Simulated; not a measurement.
## Nuclear-site quantities of AgI as the cell is scaled

```
Ag I
1.0
     4.58000    0.00000    0.00000
     0.00000    4.58000    0.00000
     0.00000    0.00000    6.00000
Ag I
2 2
Direct
  0.00000 0.00000 0.00000
  0.50000 0.50000 0.00000
  0.50000 0.00000 0.30000
  0.00000 0.50000 0.70000
```

Atom numbers follow the list: Ag1, Ag2, I3, I4.

The conventional cell has a = 4.580 Å, b = 4.580 Å, c = 6.000 Å, α = 90.00°, β = 90.00°, γ = 90.00°. Ag (atom 1) has 4 I at 2.91 Å and 4 Ag at 3.24 Å as nearest neighbours. I (atom 3) has 4 Ag at 2.91 Å as nearest neighbours.

The cell is COD entry 1509387, as deposited and not checked against the literature; nothing was relaxed.

No spin–orbit coupling, which matters for the heavy atoms here.

Level of theory: DFT, PBEsol, all-electron PAW with datasets made for the crystal, scalar-relativistic.

Settings: a Γ-centred 5×5×4 k mesh, Fermi–Dirac smearing of 0.01 eV, cutoff 240 eV (chosen by the program for this cell), no spin polarisation.

The contact density is the mean electron density over the nuclear volume; its changes set Mössbauer isomer shifts. Changes below are taken from the unscaled cell, where it is 946949 e/Å³ at Ag1, 1.60148e+06 e/Å³ at I3.

| V/V(cell) | P (GPa) | Δρ(0) Ag1 (e/Å³) | Δρ(0) I3 (e/Å³) |
| --- | --- | --- | --- |
| 0.9400 | 0.0 | 4.72 | -1.15 |
| 0.9600 | -0.9 | 3.07 | ? |
| 0.9800 | -1.6 | 1.50 | -0.35 |
| 0.9900 | -1.9 | 0.74 | -0.18 |
| 1.0000 | -2.2 | 0.00 | 0.00 |
| 1.0100 | -2.5 | ? | 0.17 |
| 1.0200 | -2.8 | -1.44 | 0.33 |
| 1.0400 | -3.2 | -2.81 | 0.63 |
| 1.0600 | -3.6 | -4.12 | ? |

**Question.** Give the missing entry: row "1.0100", column "Δρ(0) Ag1 (e/Å³)".

**Answer.** -0.73.

**Question.** Give the missing entry: row "0.9600", column "Δρ(0) I3 (e/Å³)".

**Answer.** -0.74.

**Question.** What belongs in the row "1.0600", column "Δρ(0) I3 (e/Å³)"?

**Answer.** 0.91.

The datasets are made afresh for each cell, so very small changes are uncertain. Scalar relativity leaves out the p1/2 density at heavy nuclei.

Cost: 9 timed runs behind this (inputs of 4 atoms) took 9.8 to 36 s of wall time each (median 10 s), on one thread of Arm Neoverse V1. Launch command: `dft run input.yaml --threads 1 --pin off --max-ram 6144MiB --backend cpu --events-out ev --progress --plain --runs-dir out`. The hosts were shared with other jobs. The program was a development build.
